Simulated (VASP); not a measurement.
SnS, 2 atoms in the cell. Symmetry: I4mm, No. 107, tetragonal system. The conventional cell has a = 4.101 Å, b = 4.101 Å, c = 5.800 Å, α = 90.00°, β = 90.00°, γ = 90.00°. Sn (site symmetry 4mm) has 6 S at 2.88 to 2.92 Å as nearest neighbours. S (site symmetry 4mm) has 6 Sn at 2.88 to 2.92 Å as nearest neighbours. Measurements of this composition are mostly on another form, of space group No. 62. The cell isn't the ideal one: all Sn atoms moved +0.025 Å, as atom 1 towards its neighbour atom 2 (S) at 2.900 Å.

* Program: VASP 6.6.1
* Task: single point
* Functional: LDA
* Potentials or basis: VASP PAW LDA potentials, release 64 (Sn_d, S)
* Cutoff: 520 eV
* k mesh: 8 × 8 × 8
* Occupations: gaussian, width 0.05 eV
* Spin: no spin polarisation
* Dipole correction: no
* Further INCAR settings: ALGO = Fast; EDIFF = 1e-06; NBANDS = 17

Potentials or basis: VASP PAW LDA potentials, release 64 (Sn_d, S).

The run is started by

```sh
$ cat potpaw_LDA.64/Sn_d/POTCAR potpaw_LDA.64/S/POTCAR > POTCAR
$ mpirun -np 1 vasp_std > vasp.out
```

Hardware: 1 thread of Intel(R) Xeon(R) Platinum 8375C CPU @ 2.90GHz (Ice Lake) (shared host).

Task: Estimate the wall time of this run.

Result: Wall time 23 s on 1 thread of Intel(R) Xeon(R) Platinum 8375C CPU @ 2.90GHz (Ice Lake), on a shared host, peak memory 0.18 GiB. Counts: scf iterations 12, k points 59.
